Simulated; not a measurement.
# FeN: input and output of an SCF run

System: FeN, the coordinates of a database entry, unrelaxed (space group P6_3/mmc); the cell holds 4 atoms. Forces or pressure are large there, so the entry is far from the computed equilibrium and may be faulty or of a sample under other conditions. Source: COD entry 1524693, which need not be the ambient phase.

Level of theory: DFT, r2SCAN, PAW, plane waves, scalar-relativistic.

Input file:

```yaml
crystal:
  lattice:
    - [2.75699912, 0.0, 0.0]
    - [-1.37849956, 2.38763127, 0.0]
    - [0.0, 0.0, 4.428]
  atoms:
    - { symbol: "N", position: [0.33333333, 0.66666667, 0.25] }
    - { symbol: "N", position: [0.66666667, 0.33333333, 0.75] }
    - { symbol: Fe, position: [0.0, 0.0, 0.0], spin: 0.3 }
    - { symbol: Fe, position: [0.0, 0.0, 0.5], spin: 0.3 }
magnetization:
  spin_polarized: true
  initial_magnetization: 0.6
  spin_locking: { lock_magnetization: hard }
hamiltonian:
  xc: r2scan
  pseudopotentials: { kind: paw }
basis:
  ecutwfc: 500
kpoints:
  mp_grid: { grid: [8, 8, 5] }
scf:
  occupations: { method: fermi_dirac, width: 0.1 }
  lower_state_search: "off"
  max_iter: 150
output:
  forces: true
  stress: true
```

Launched as:
```sh
dft run input.yaml --threads 2 --pin off --max-ram 5120MiB --backend cpu --events-out ev --progress --plain --runs-dir out
```

What the program printed (shortened):

```
Warning: This run holds its total moment fixed (magnetization.spin_locking.lock_magnetization: hard) and mixes its density by anderson or broyden (scf.mixing.algorithm, typed or taken by auto). Slabs with a fixed moment have converged under broyden above another state at the same moment, at the default mixing steps and at smaller ones, and under scf.lower_state_search: standard, light or off a state that such a mixer converges on is not tested for a lower one by that SCF's own steps. [...]
Warning: output.stress: scf.convergence.dr2_threshold = 1e-7 eV (the SCF's general default) is looser than the 4e-10 eV advised for a printed stress (1e-10 eV for each atom of the cell: 4). [...]
Pseudopotentials: kind: paw
Pseudopotential: N, paw, valence charge 5, recommended cutoff 500 eV (meta_gga), N.paw
Pseudopotential: Fe, paw, valence charge 16, recommended cutoff 500 eV (meta_gga), Fe.paw
Functional definition: r2SCAN
Crystal: 4 atoms, lattice volume = 29.148 Å³
Basis set: ecut = 500 eV, 713 PW (Γ), exchange–correlation on 96×96×144 points (64 copies of the dense FFT grid, shifted against one another)
Bands: 26, of which v1, the nominal top of the filled ones, is band 21 counted from 1 (20 counted from 0)
Symmetry: 24 space group operations
Space group: P63/mmc (ITA 194), of the structure as read, at distance tolerance 3.1e-5 Å
Magnetic group: BNS 194.263 (UNI 1493), of the structure as read, at distance tolerance 3.1e-5 Å
k-points: 30 of 320
Non-local potential: N, projectors of the file, l = 0: 2, l = 1: 2, l = 2: 1
Non-local potential: Fe, projectors of the file, l = 0: 3, l = 1: 2, l = 2: 3, l = 3: 1
PAW frozen core: N, regenerated for the run's functional (the file was generated under x = pbe(κ = 0.804, μ = 0.2195149727645171), c = pbe(β = 0.06672455060314922))
PAW frozen core: Fe, regenerated for the run's functional (the file was generated under x = pbe(κ = 0.804, μ = 0.2195149727645171), c = pbe(β = 0.06672455060314922))
Initial density: superposition of atomic densities (chi_scale 0.1, normalization cell, long waves kept (reshape's long-wave potential 0.00 eV rms))
Starting moments: Σ|m| = 0.6 μB on 2 of 4 sites
Initial wavefunctions: pseudopotential atomic-orbital guess
Functional: x = r2scan, c = r2scan; τ floored in thin density (d = 2e-4 eV/Å³)
SCF iter   1: F=—  HF=-9739.432222 eV  |F-HF|=—  |Δ(HF+E_count)|=         —  Δρ=5.98e-2 (↑5.98e-2 ↓5.43e-2)  dr2=1.88e0  dr2_τ=7.11e-2  dr2_m=5.32e-3  M=0.600 μB ∫|m|=0.602 μB  β_m=1.20  ethr=3.10e-3  ⟨swp⟩=5.5  Hψ=5823  notcnv=0
preconditioner: auto → Kerker (q_TF=auto, 2.900 Å⁻¹)  [metal: Δε(μ)=0.019 eV  Ē_g=8.086 eV  σ=0.100 eV  W_gap=0.05  n_scr=10 (ndim 8)  ℏωp=35.1 eV  f_vac=0.000  D(μ)=4.48/eV (n_scr^D=72)]
spin=Collinear: Kerker preconditioning applied to the charge; magnetization (m = ρ↑ − ρ↓) channel mixes plain (no charge-response kernel on spin).
SCF iter   2: F=—  HF=-9739.796423 eV  |F-HF|=—  |Δ(HF+E_count)|=   3.64e-1  Δρ=4.36e-2 (↑4.36e-2 ↓4.23e-2)  dr2=5.57e-1  dr2_τ=2.30e-2  dr2_m=3.66e-4  M=0.600 μB ∫|m|=0.617 μB  β_m=1.20  ethr=3.10e-3  ⟨swp⟩=3.2  Hψ=2662  notcnv=0  κ⁻¹=1.0e0(r=1)
SCF iter   3: F=—  HF=-9739.970370 eV  |F-HF|=—  |Δ(HF+E_count)|=   1.74e-1  Δρ=3.36e-2 (↑3.36e-2 ↓3.32e-2)  dr2=3.58e-1  dr2_τ=9.83e-3  dr2_m=6.59e-5  M=0.600 μB ∫|m|=0.617 μB  β_m=1.20  ethr=1.33e-3  ⟨swp⟩=2.0  Hψ=1784  notcnv=0  κ⁻¹=1.7e-2(r=2)
SCF iter   4: F=—  HF=-9740.212763 eV  |F-HF|=—  |Δ(HF+E_count)|=   2.42e-1  Δρ=8.23e-3 (↑8.23e-3 ↓8.11e-3)  dr2=4.22e-2  dr2_τ=6.81e-4  dr2_m=3.55e-5  M=0.600 μB ∫|m|=0.616 μB  β_m=1.20  ethr=8.52e-4  ⟨swp⟩=2.1  Hψ=2645  notcnv=0  κ⁻¹=5.7e-3(r=3)
SCF iter   5: F=—  HF=-9740.223174 eV  |F-HF|=—  |Δ(HF+E_count)|=   1.04e-2  Δρ=4.64e-3 (↑4.62e-3 ↓4.64e-3)  dr2=8.51e-3  dr2_τ=3.76e-4  dr2_m=3.68e-5  M=0.600 μB ∫|m|=0.617 μB  β_m=1.20  ethr=1.00e-4  ⟨swp⟩=2.4  Hψ=2717  notcnv=0  κ⁻¹=1.1e-3(r=4)
SCF iter   6: F=—  HF=-9740.231187 eV  |F-HF|=—  |Δ(HF+E_count)|=   8.01e-3  Δρ=2.42e-3 (↑2.38e-3 ↓2.42e-3)  dr2=1.81e-3  dr2_τ=8.80e-5  dr2_m=8.44e-6  M=0.600 μB ∫|m|=0.616 μB  β_m=1.20  ethr=2.03e-5  ⟨swp⟩=1.8  Hψ=2688  notcnv=0  κ⁻¹=1.6e-4(r=5)
SCF iter   7: F=—  HF=-9740.233118 eV  |F-HF|=—  |Δ(HF+E_count)|=   1.93e-3  Δρ=1.37e-3 (↑1.29e-3 ↓1.37e-3)  dr2=4.15e-4  dr2_τ=2.02e-5  dr2_m=7.24e-6  M=0.600 μB ∫|m|=0.616 μB  β_m=1.20  ethr=4.32e-6  ⟨swp⟩=2.2  Hψ=2554  notcnv=0  κ⁻¹=7.1e-5(r=6)
SCF iter   8: F=—  HF=-9740.233597 eV  |F-HF|=—  |Δ(HF+E_count)|=   4.79e-4  Δρ=3.54e-4 (↑3.21e-4 ↓3.54e-4)  dr2=3.14e-5  dr2_τ=1.29e-6  dr2_m=4.09e-6  M=0.600 μB ∫|m|=0.617 μB  β_m=1.20  ethr=9.89e-7  ⟨swp⟩=2.2  Hψ=2706  notcnv=0  κ⁻¹=7.8e-6(r=7)
SCF iter   9: F=—  HF=-9740.233703 eV  |F-HF|=—  |Δ(HF+E_count)|=   1.05e-4  Δρ=2.43e-4 (↑1.89e-4 ↓2.43e-4)  dr2=1.26e-5  dr2_τ=5.50e-7  dr2_m=2.98e-6  M=0.600 μB ∫|m|=0.618 μB  β_m=1.20  ethr=7.48e-8  ⟨swp⟩=2.5  Hψ=2895  notcnv=0  κ⁻¹=1.7e-6(r=8)
SCF iter  10: F=—  HF=-9740.233842 eV  |F-HF|=—  |Δ(HF+E_count)|=   1.39e-4  Δρ=1.02e-4 (↑1.02e-4 ↓8.11e-5)  dr2=8.07e-7  dr2_τ=1.04e-7  dr2_m=1.82e-6  M=0.600 μB ∫|m|=0.619 μB  β_m=1.20  ethr=2.99e-8  ⟨swp⟩=2.0  Hψ=2861  notcnv=0  κ⁻¹=3.5e-6(r=8)
SCF iter  11: F=—  HF=-9740.233871 eV  |F-HF|=—  |Δ(HF+E_count)|=   2.99e-5  Δρ=1.03e-4 (↑1.03e-4 ↓5.48e-5)  dr2=9.42e-7  dr2_τ=8.14e-8  dr2_m=1.44e-6  M=0.600 μB ∫|m|=0.619 μB  β_m=1.20  ethr=1.92e-9  ⟨swp⟩=2.0  Hψ=2871  notcnv=0  κ⁻¹=1.8e-7(r=8)
SCF iter  12: F=—  HF=-9740.233941 eV  |F-HF|=—  |Δ(HF+E_count)|=   6.94e-5  Δρ=6.40e-5 (↑6.40e-5 ↓4.73e-5)  dr2=5.35e-8  dr2_τ=4.57e-8  dr2_m=7.75e-7  M=0.600 μB ∫|m|=0.621 μB  β_m=1.20  ethr=2.38e-10  ⟨swp⟩=3.4  Hψ=8044  notcnv=0  κ⁻¹=8.8e-7(r=8)
SCF iter  13: F=—  HF=-9740.233984 eV  |F-HF|=—  |Δ(HF+E_count)|=   4.27e-5  Δρ=4.47e-5 (↑3.90e-5 ↓4.47e-5)  dr2=3.00e-7  dr2_τ=2.22e-8  dr2_m=2.60e-7  M=0.600 μB ∫|m|=0.623 μB  β_m=1.20  ethr=1.27e-10  ⟨swp⟩=5.8  Hψ=7220  notcnv=0  κ⁻¹=2.7e-6(r=8)
SCF iter  14: F=—  HF=-9740.233995 eV  |F-HF|=—  |Δ(HF+E_count)|=   1.13e-5  Δρ=3.11e-5 (↑2.06e-5 ↓3.11e-5)  dr2=7.33e-8  dr2_τ=6.39e-9  dr2_m=1.15e-7  M=0.600 μB ∫|m|=0.624 μB  β_m=1.20  ethr=1.27e-10  ⟨swp⟩=2.8  Hψ=7320  notcnv=0  κ⁻¹=5.0e-6(r=8)
SCF iter  15: F=—  HF=-9740.234005 eV  |F-HF|=—  |Δ(HF+E_count)|=   9.69e-6  Δρ=1.14e-5 (↑1.14e-5 ↓1.08e-5)  dr2=2.91e-8  dr2_τ=1.57e-9  dr2_m=1.97e-9  M=0.600 μB ∫|m|=0.625 μB  β_m=1.20  ethr=1.27e-10  ⟨swp⟩=5.5  Hψ=7064  notcnv=0  κ⁻¹=1.3e-5(r=8)
SCF iter  16: F=—  HF=-9740.234005 eV  |F-HF|=—  |Δ(HF+E_count)|=   3.25e-7  Δρ=7.60e-6 (↑7.60e-6 ↓5.77e-6)  dr2=2.05e-8  dr2_τ=4.35e-10  dr2_m=1.19e-9  M=0.600 μB ∫|m|=0.626 μB  β_m=1.20  ethr=6.92e-11  ⟨swp⟩=4.3  Hψ=5781  notcnv=0  κ⁻¹=2.0e-4(r=8)
iter 17 did not close the SCF: its close was put off for a magnetic moment that had not settled (scf_convergence_deferred on its scf_iter line)
SCF iter  17: F=-9740.234005 eV  HF=-9740.234005 eV  |F-HF|=3.09e-8  |Δ(HF+E_count)|=   6.18e-8  Δρ=3.69e-6 (↑2.73e-6 ↓3.69e-6)  dr2=4.08e-9  dr2_τ=8.50e-11  dr2_m=7.33e-10  M=0.600 μB ∫|m|=0.626 μB  β_m=1.20  ethr=4.87e-11  ⟨swp⟩=4.8  Hψ=6019  notcnv=0  κ⁻¹=5.3e-5(r=8)
SCF iter  18: F=-9740.234005 eV  HF=-9740.234005 eV  |F-HF|=9.69e-9  |Δ(HF+E_count)|=   5.85e-8  Δρ=1.69e-6 (↑1.54e-6 ↓1.69e-6)  dr2=1.06e-9  dr2_τ=3.55e-11  dr2_m=2.49e-10  M=0.600 μB ∫|m|=0.626 μB  ethr=9.72e-12  ⟨swp⟩=1.6  Hψ=6140  notcnv=0
SCF 1 converged in 18 iterations: F = -9740.234005 eV  dr2 = 1.06e-9
  greatest PAW one-centre occupation: 1.002 electrons in one spin orbital (limit 2), on the Fe atom at site 3 (counted from 0), in its partial waves of l = 1
this state was not tested for a lower state beside it, because the mixer in use, unlike msr1, does not test its closes by its own steps (another_mixer; see scf.mixing.algorithm and scf.lower_state_search)
SCF converged after 18 iterations
Magnetization: 0.6000 μB (21.3000 up, 20.7000 down)
Absolute magnetization: 0.6316 μB (∫|ρ↑−ρ↓|, with the PAW one-centre terms)
Spin contamination: 0.0398 ħ² per cell (⟨S²⟩ above its minimum at these occupations)
Per-site moments (μB) at R_I (Å): [(0.0390, 0.7997), (0.0390, 0.7997), (0.2442, 0.7997), (0.2442, 0.7997)]
Free energy (F): -9740.234005 eV
Harris-Foulkes:  -9740.234005 eV  (|F-HF|=9.69e-9)
Internal energy: -9740.096089 eV  (E = F + TS)
E sigma→0 (E₀):  -9740.165047 eV
Entropy (-TS):   -0.137916 eV (-34.479 meV/atom)
Fermi energy:    20.194790 (↑ 20.122911, ↓ 20.266668) eV
--- Per-component energies (eV) ---
  E_band       = -336.962651
  E_kinetic    = 980.531241
  E_local      = -4353.155339  (includes V_loc(G=0)·N_el)
  E_nonlocal   = 528.068180
  E_hartree    = 1827.583595
  E_xc         = -350.956572
  E_vxc        = -511.915250  (∫ρ·V_xc dr)
  E_paw        = -3008.424767  (= ΣΔE_a)
  E_vpaw       = -669.223444  (= ΣTr[D̂ρ^β])
  E_aug_tail   = 0.000597  (compensation charges beyond the density's cutoff)
  E_vtau       = 33.565918  (kinetic-family band-sum trace: ∫τ·v_τ [+ j·A + Jᵃ·Aᵃ] dr)
  E_ewald      = -5363.104944
  E_core_change = -0.638079  (= ΣΔE_core)
  E_smearing   = -0.137916  (= −TS)
  E_closure    = 0.000000  (closes the sum)
  Σ components = -9740.234005   (vs F -9740.234005, Δ=0.00e0)
--- Forces (eV/Å), atoms counted from 1 ---
  atom   1  N      0.00000000    -0.00000000     0.00000000
  atom   2  N      0.00000000     0.00000000     0.00000000
  atom   3  Fe     0.00000000    -0.00000000     0.00000000
  atom   4  Fe     0.00000000     0.00000000     0.00000000
  max |Σ_I F_I| component: 3.70e-17 eV/Å
--- Stress (GPa, compression-positive) ---
       21.641214       0.000000       0.000000
        0.000000      21.641214       0.000000
        0.000000       0.000000      52.939609
  P = ⅓ Tr σ = 32.0740 GPa (320.740 kbar)
```

r2SCAN tends to overstate moments and magnetic energies in itinerant metals. For a metal this mesh leaves errors of several meV/atom.

The run took 6.8 s on 2 threads of Arm Neoverse V2, with other jobs on the host, peak memory 0.41 GiB.
